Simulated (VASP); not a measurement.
Runs of VASP 6.6.1 on Mo4P3. The cell holds a slab with vacuum, 7 atoms: a = 3.223 Å, b = 3.223 Å, c = 24.573 Å, α = 90.00°, β = 90.00°, γ = 120.00°. 

```csv
task,level,potentials or basis,U,cell,k mesh,cutoff (eV),smearing,atoms held fixed (from 0),k mesh for the DOS,occupations for the DOS,gap on the mesh (eV),largest force (eV/Å),work function (eV)
relaxation of the atoms,PBE+D3,"VASP PAW PBE potentials, release 64 (Mo_sv, P)",-,"atoms relaxed from: the (0 0 1) slab of MoP, cut from the database cell, not relaxed",10 × 10 × 1,520,gaussian 0.05 eV,"[0, 4, 1]",-,-,none,-,-
single point,revPBE+D3(BJ),"VASP PAW PBE potentials, release 64 (Mo, P)",-,"the (0 0 1) slab of MoP, cut from the database cell, not relaxed",10 × 10 × 1,500,tetrahedron,-,-,-,none,2.14,4.07
single point,PBE,"VASP PAW PBE potentials, release 64 (Mo_sv, P)",-,"the (0 0 1) slab of MoP, cut from the database cell, not relaxed",10 × 10 × 1,520,fermi-dirac 0.05 eV,-,-,-,none,(b),-
work function,PBE,"VASP PAW PBE potentials, release 64 (Mo_sv, P)",-,"the (0 0 1) slab of MoP, cut from the database cell, not relaxed",10 × 10 × 1,520,gaussian 0.05 eV,-,-,-,none,2.24,(a)
```

Alike in all rows: no spin polarisation.

**Question.** Fill in the values left out.

**Answer.** (a) 4.24; (b) 2.22.

Caveats: the PAW data sets were made with another functional, which shifts forces and pressure a little (some runs); tetrahedron occupations give inexact forces and stress in metals (some runs).

A k mesh can miss the band edges, and the runs leave out spin-orbit coupling on Mo.

A gap of «none» marks a metal or a gap under the smearing width.

The runs don't all hold the same shells in valence.

Timing: 4 timed runs behind this took 4.7 to 24 min of wall time each, on one MPI rank of Intel Xeon Platinum 8175M (Skylake/Cascade Lake). For example: PBE single point, 4.7 min; revPBE+D3(BJ) single point, 5.3 min; PBE+D3 relaxation, 24 min. Launch command: `mpirun -np 1 vasp_std > vasp.out`. This isn't a like-for-like benchmark. The hosts were shared with other jobs, which can slow a run.
